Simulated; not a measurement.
**Levels of theory for Ba2MgWO6 (Fm-3m)**

All numbers come from a plane-wave code. The values are computed, non-magnetic, and not measurements.

A 10-atom cell of Ba2MgWO6 started from a crystallographic database, relaxed with r2SCAN. Space group Fm-3m (No. 225), cubic; a = 8.113 Å in the conventional setting, 13.35 Å³ an atom. Around Ba lie 12 O at 2.87 Å; around Mg lie 6 O at 2.13 Å; around W lie 6 O at 1.93 Å; around O lie 1 W at 1.93 Å and 1 Mg at 2.13 Å and 4 Ba at 2.87 Å.

```
Ba Mg W O
1.0
     0.00000    4.05646    4.05646
     4.05646    0.00000    4.05646
     4.05646    4.05646    0.00000
Ba Mg W O
2 1 1 6
Direct
  0.25000 0.25000 0.25000
  0.75000 0.75000 0.75000
  0.00000 0.00000 0.00000
  0.50000 0.50000 0.50000
  0.73802 0.26198 0.26198
  0.26198 0.73802 0.26198
  0.26198 0.73802 0.73802
  0.73802 0.26198 0.73802
  0.26198 0.26198 0.73802
  0.73802 0.73802 0.26198
```

Relaxed lattice by functional, symmetry kept:
```json
{"functional": "PBE", "k mesh": "6×6×6", "a (Å)": "8.174", "volume (Å³/atom)": "13.65"}
{"functional": "r2SCAN", "k mesh": "6×6×6", "a (Å)": "8.113", "volume (Å³/atom)": "13.35"}
```

On this one geometry the levels give:

| level | k mesh | gap (eV) | kind | edges | least direct gap (eV) |
| --- | --- | --- | --- | --- | --- |
| PBE | 6×6×6 | 2.99 | indirect | Γ → X | 3.03 |
| PBE+SOC | 6×6×6 | 2.96 | indirect | Γ → X | 3.02 |
| r2SCAN | 6×6×6 | 3.33 | indirect | Γ → X | 3.38 |
| HSE06 | 4×4×4 | 4.34 | indirect | Γ → X | 4.39 |
| PBE0 | 4×4×4 | 5.10 | indirect | Γ → X | 5.16 |

PBE: smearing of 0.02 eV; the others have fixed occupations.
Wave cutoffs: 420 eV, 500 eV (r2SCAN).

The HSE06 gap is indirect, 4.34 eV (Γ to X), below the direct gap of 4.39 eV at X. Spin-orbit coupling changes the PBE gap by -0.022 eV, to 2.96 eV.

r2SCAN covers 25 % of the step from PBE to HSE06. Spin-orbit coupling moves PBE's least or direct gap by up to 0.022 eV, so it can be left out where a tenth of an eV counts. Among these functionals the gap stays indirect.

Only the levels marked +SOC include spin-orbit coupling.

The meshes of the hybrids are coarse, so their gaps aren't converged to the digits shown.

Timing: 7 timed runs behind this (inputs of 10 atoms) took 5.9 to 79 s of wall time each (median 16 s), on 2 threads of AMD EPYC 7R13 (Zen 3), plus one NVIDIA H100 GPU for 3 of the runs. Of these: PBE band structure, 5.9 s on 2 threads; r2SCAN single point, 6.6 s on 2 threads; PBE relaxation, 16 s on 2 threads; r2SCAN relaxation, 20 s on 2 threads; HSE06 single point, 75 s on one NVIDIA H100 GPU, with 2 threads; PBE0 single point, 79 s on one NVIDIA H100 GPU, with 2 threads. The times give a sense of scale, and aren't a controlled comparison. The hosts were shared, so the times are rough. The program was a development build.
